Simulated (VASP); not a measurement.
# SrC2 (I4/mmm) in VASP: reference runs, part 2 of 2

VASP 6.6.1.

### Step 3. Single point, PBE (atoms moved at random, drawn with an rms of 0.05 Å)

The input, INCAR:

```
SYSTEM = SrC2
ALGO = Normal ; EDIFF = 1E-7
ENCUT = 520 ; GGA = PE
ISIF = 2 ; ISMEAR = -1
LASPH = .TRUE. ; LCHARG = .FALSE.
LREAL = .FALSE. ; LWAVE = .FALSE.
NBANDS = 16 ; NELM = 100
PREC = Accurate ; SIGMA = 0.05
```

The input, KPOINTS:

```
k-points
0
G
  9 9 9
  0 0 0
```

The input, POSCAR:

```
SrC2
1.0
   -2.0571500000      2.0571500000      3.3830000000
    2.0571500000     -2.0571500000      3.3830000000
    2.0571500000      2.0571500000     -3.3830000000
Sr C
1 2
Direct
    0.0004460000     -0.0084180000     -0.0015780000
    0.6000670000      0.5946160000      0.0164340000
    0.4265580000      0.4230490000      0.0185810000
```

Potentials or basis: VASP PAW PBE potentials, release 64 (Sr_sv, C).

Command:

```bash
> cat potpaw_PBE.64/Sr_sv/POTCAR potpaw_PBE.64/C/POTCAR > POTCAR
> mpirun -np 1 vasp_std > vasp.out
```

OUTCAR:

```text
SYSTEM = SrC2
   EDIFF = 1E-7
   ENCUT = 520
   GGA = PE
   ISIF = 2
   ISMEAR = -1
   LASPH = .TRUE.
   LREAL = .FALSE.
   NELM = 100
   PREC = Accurate

 ion  position               nearest neighbor table
   1  0.000  0.992  0.998-   2 2.76   3 2.83   3 2.90   2 2.92   3 2.95   2 2.97   3 2.98   2 2.99
                             3 3.02   2 3.03
   2  0.600  0.595  0.016-   3 1.17   1 2.76   1 2.92   1 2.97   1 2.99   1 3.03
   3  0.427  0.423  0.019-   2 1.17   1 2.83   1 2.90   1 2.95   1 2.98   1 3.02

  LATTYP: Found a body centered tetragonal cell.
 ALAT       =     4.1143000000
 C/A-ratio  =     1.6445081788

  Lattice vectors:

 A1 = (  -2.0571500000,   2.0571500000,   3.3830000000)
 A2 = (   2.0571500000,  -2.0571500000,   3.3830000000)
 A3 = (   2.0571500000,   2.0571500000,  -3.3830000000)

Analysis of symmetry for initial positions (statically):
=====================================================================
 Subroutine PRICEL returns:
 Original cell was already a primitive cell.

 Routine SETGRP: Setting up the symmetry group for a
 body centered tetragonal supercell.

[... 172 lines left out ...]
 cond. band min:       2.6279941351   @ k =   0.0000   0.0000  -0.4444
 fundamental gap:      2.0244272589
 Fermi energy:         1.6742069149

 k-point     1 :       0.0000    0.0000    0.0000
  band No.  band energies     occupation
      1     -32.6723      2.00000
      2     -14.6600      2.00000
      3     -14.6580      2.00000
      4     -14.5279      2.00000
      5     -12.1352      2.00000
      6      -1.4859      2.00000
[... 433 lines left out ...]
      3     -14.6879      2.00000
      4     -14.5695      2.00000
      5     -11.8789      2.00000
      6      -2.5227      2.00000
[... 8 lines left out ...]
     15       8.9802      0.00000
     16       9.6908      0.00000

 [... further k-points ...]

------------------------ aborting loop because EDIFF is reached ----------------------------------------

  FORCE on cell =-STRESS in cart. coord.  units (eV):
  Direction    XX          YY          ZZ          XY          YZ          ZX
  --------------------------------------------------------------------------------------
  -------------------------------------------------------------------------------------
  Total        0.0044200      0.0084654      9.9644615      0.0260151     -0.0101010     -0.1042048
  in kB        0.1236639      0.2368440    278.7857088      0.7278495     -0.2826062     -2.9154415
  external PRESSURE =      93.0487389 kB  Pullay stress =       0.0000000 kB

 VOLUME and BASIS-vectors are now :
 -----------------------------------------------------------------------------
  energy-cutoff  :      520.00
  volume of cell :       57.27
      direct lattice vectors                 reciprocal lattice vectors
    -2.057150000  2.057150000  3.383000000     0.000000000  0.243054712  0.147797813
     2.057150000 -2.057150000  3.383000000     0.243054712  0.000000000  0.147797813
     2.057150000  2.057150000 -3.383000000     0.243054712  0.243054712  0.000000000

 POSITION                                       TOTAL-FORCE (eV/Angst)
 -----------------------------------------------------------------------------------
      4.09282      0.01499     -0.02163         0.112251      0.070763      0.127083
      0.02259      0.04502      3.98602        -0.105643     -0.037156      8.618077
      0.03101      0.04544      2.81136        -0.006608     -0.033607     -8.745160
 -----------------------------------------------------------------------------------
    total drift:                                0.000031      0.000010     -0.000184

  FREE ENERGIE OF THE ION-ELECTRON SYSTEM (eV)
  ---------------------------------------------------
  free  energy   TOTEN  =       -19.6589534123 eV

  energy  without entropy=      -19.6589534121  energy(sigma->0) =      -19.65895341
```

OSZICAR:

```text
N       E                     dE             d eps       ncg     rms          rms(c)
DAV:   1     0.671069783054E+02    0.67107E+02   -0.88711E+03 11680   0.103E+03
DAV:   2    -0.195163737858E+02   -0.86623E+02   -0.82375E+02 15784   0.205E+02
DAV:   3    -0.237345256500E+02   -0.42182E+01   -0.42065E+01 16896   0.414E+01
DAV:   4    -0.238450048913E+02   -0.11048E+00   -0.11045E+00 16424   0.586E+00
DAV:   5    -0.238463986375E+02   -0.13937E-02   -0.13937E-02 16344   0.601E-01    0.138E+01
DAV:   6    -0.198939010189E+02    0.39525E+01   -0.73184E+00 14344   0.145E+01    0.107E+01
DAV:   7    -0.196380063080E+02    0.25589E+00   -0.21194E+00 15944   0.839E+00    0.775E+00
DAV:   8    -0.196887454221E+02   -0.50739E-01   -0.42741E-01 14488   0.361E+00    0.203E+00
DAV:   9    -0.196571817067E+02    0.31564E-01   -0.12067E-01 15168   0.178E+00    0.422E-01
DAV:  10    -0.196587775549E+02   -0.15958E-02   -0.77431E-03 14752   0.468E-01    0.297E-01
DAV:  11    -0.196589307520E+02   -0.15320E-03   -0.61485E-04 16336   0.163E-01    0.994E-02
DAV:  12    -0.196589456543E+02   -0.14902E-04   -0.10080E-04 14656   0.639E-02    0.286E-02
DAV:  13    -0.196589529700E+02   -0.73157E-05   -0.10317E-05 16832   0.197E-02    0.117E-02
DAV:  14    -0.196589535830E+02   -0.61305E-06   -0.66132E-06 15000   0.147E-02    0.750E-03
DAV:  15    -0.196589533297E+02    0.25331E-06   -0.42093E-07 14424   0.433E-03    0.239E-03
DAV:  16    -0.196589534123E+02   -0.82516E-07   -0.86417E-09 10424   0.593E-04
   1 F= -.19658953E+02 E0= -.19658953E+02  d E =-.107893E-09
```

stdout:

```text
POSCAR found type information on POSCAR SrC
 POSCAR found :  2 types and       3 ions
 scaLAPACK will be used
 LDA part: xc-table for (Slater+PW92), standard interpolation
 POSCAR, INCAR and KPOINTS ok, starting setup
 FFT: planning ... GRIDC
 FFT: planning ... GRID_SOFT
 FFT: planning ... GRID
 WAVECAR not read
 entering main loop
```

Wall time 5.6 min (1 thread of Intel Xeon Platinum 8488C (Sapphire Rapids), shared host); peak memory 0.46 GiB.

Results:

```
Free energy            : -19.6590 eV
Pressure               : 9.3 GPa
Largest force          : 8.745 eV/Å
Band gap on the k mesh : 2.02 eV, indirect (least direct gap 2.76 eV)
```

Forces on the atoms (eV/Å):
```
Sr   0.112  0.071  0.127
C   -0.106 -0.037  8.618
C   -0.007 -0.034 -8.745
```

Stress tensor (GPa, compression positive):
```
 0.01  0.07 -0.29
 0.07  0.02 -0.03
-0.29 -0.03 27.88
```

Levels at points of the mesh, in eV from the valence-band top:
```csv
k point,band 5,band 6,band 7,band 8,band 9,band 10,band 11,band 12,band 13,band 14
"(0.00, 0.00, 0.00)",-12.74,-2.09,-1.95,-1.12,-1.12,3.91,3.92,4.68,5.48,6.74
```

Caveat: the standard files for N, O and F lose accuracy on very short bonds; an odd mesh through Γ misses points on the zone boundary, where band edges often lie.
